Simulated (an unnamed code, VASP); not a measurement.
HgS in VASP and in the unnamed code

```
Hg S
1.0
     0.00000    2.72613    2.72613
     2.72613    0.00000    2.72613
     2.72613    2.72613    0.00000
Hg S
1 1
Direct
  0.00000 0.00000 0.00000
  0.50000 0.50000 0.50000
```

Measurements of this composition are mostly on another form, of space group No. 152.

Alike in both runs: functional PBEsol; k mesh 14 × 14 × 14; occupations gaussian, width 0.1 eV; no spin polarisation.

The unnamed code relaxed the structure, and its values are those at the end. VASP's run is a single point on that final structure, the one shown.

|  | VASP | unnamed code |
| --- | --- | --- |
| version | VASP 6.6.1 | unnamed code |
| potentials or method | VASP PAW PBE potentials, release 64 (Hg, S) | scalar-relativistic, plane waves, PAW |
| plane-wave cutoff (eV) | 520 | 420 |
| valence electrons in the cell | 18 | 26 |

```csv
,VASP,unnamed code,unnamed code less VASP
gap on the k mesh at the Fermi level (eV),none,none,-
pressure (GPa),0.6,0.0,-0.55
```

A gap of «none» marks a metal or a gap that the smearing closes. The two sets of potentials don't hold the same shells in valence.

Caveats: the PAW data sets were made with another functional, which shifts forces and pressure a little (VASP). Spin-orbit coupling is left out, which matters for the levels of Hg.

Cost of the runs:

- unnamed code: 12 s of wall time on 1 thread of an Intel Xeon Platinum 8559C (Emerald Rapids), started by `dft run input.yaml --threads 1 --pin off --max-ram 4096MiB --backend cpu --events-out ev --progress --plain --runs-dir out`.

Each run was timed once on a shared host, so it is rough. The unnamed code's time covers its whole relaxation, of 6 steps. The unnamed code was a development build.
